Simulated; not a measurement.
FeSe: a prediction, then the measurements

These are results of an electronic-structure code, DFT r2SCAN, scalar-relativistic, plane waves, PAW, not measurements.

Plane waves to 500 eV, a k mesh through Γ of 10×10×8 on the computed 4-atom cell and Gaussian smearing (0.10 eV); collinear spin from starting moments 3.78 3.78 0.24 0.24 μB.

Relaxed structure, symmetry kept:

```cif
data_structure
_symmetry_space_group_name_H-M 'P4/nmm:1'
_symmetry_Int_Tables_number 129
_cell_length_a 3.9466
_cell_length_b 3.9466
_cell_length_c 5.9391
_cell_angle_alpha 90.000
_cell_angle_beta 90.000
_cell_angle_gamma 90.000
_cell_volume 92.50
loop_
_atom_site_label
_atom_site_type_symbol
_atom_site_symmetry_multiplicity
_atom_site_Wyckoff_symbol
_atom_site_fract_x
_atom_site_fract_y
_atom_site_fract_z
_atom_site_occupancy
Fe1 Fe 2 a 0.00000 0.00000 0.00000 1
Se1 Se 2 c 0.00000 0.50000 0.25361 1
```

| Property | Result |
| --- | --- |
| Space group | P4/nmm (No. 129) |
| Volume per atom | 23.13 Å³ |
| Formation energy from the elements' standard states (uncorrected) | -0.243 eV/atom |
| Generalised Kohn–Sham band gap | none (metal) |
| Density of states at the Fermi level | 2.74 states/eV per cell |
| Löwdin character within 0.5 eV of the Fermi level | Fe 3d 74 %, Se 4p 21 % |
| Bader charges (e) | Fe (2 in the cell) 0.86, Se (2 in the cell) -0.86 |
| Total moment | 7.79 μB per cell |
| Site moments (μB; atoms counted from 1 over the whole cell) | Fe (atom 1) 3.44, Fe (atom 2) 3.44, Se (atom 3) 0.21, Se (atom 4) 0.21 |

The state reached may not be the lowest one. The run saw a state lower than the one given here. Moments started parallel, and an antiferromagnetic order may lie lower. The cell holds layers, and where no dispersion correction was added their binding is poorly described.

Only this magnetic start was tried.

**Measured values to compare with.**

“Importance of structural distortions in enhancement of transition temperature in FeSe1-xTex superconductors”, 2014, arxiv:1410.6561 reports, for a powder of FeSe at 300 K: lattice constant a 3.77 ± 0.03 Å.

“\rm Lix(C5H5N)yFe2-zSe2: a defect resilient expanded-lattice high-temperature superconductor”, 2023, arxiv:2303.10716 reports, for a powder of FeSe: lattice constant c 5.523 ± 0.0006 Å.

A measured lattice constant a of FeSe is 3.77 Å (300 K; powder; the paper above); the calculated 3.947 Å misses it by +4.7 %. 3 values of this kind are on record (3.77 to 3.784 Å); this one was drawn at random among those near their median, those with a stated uncertainty first. The measured value has few digits, which limits the comparison. Measured lattice constant c of FeSe: 5.523 Å (powder; the paper above). This calculation gives 5.939 Å (+7.5 %). So large a difference can come from the functional (as between layers that it hardly binds), but also from another choice of axes, another phase or a misread value. 2 values of this kind are on record (5.502 to 5.523 Å); this one was drawn at random, those with a stated uncertainty first. 1 more, off the median of the measured values, is set aside. The calculation is for 0 K without zero-point motion. The calculated magnetic order may not be the real one, and cell, gap and energy hang on it, so these differences aren't the functional's alone.

Cost: 3 timed runs behind this took 20 s to 5.5 min of wall time each, on one thread (processor not recorded). The program was a development build.
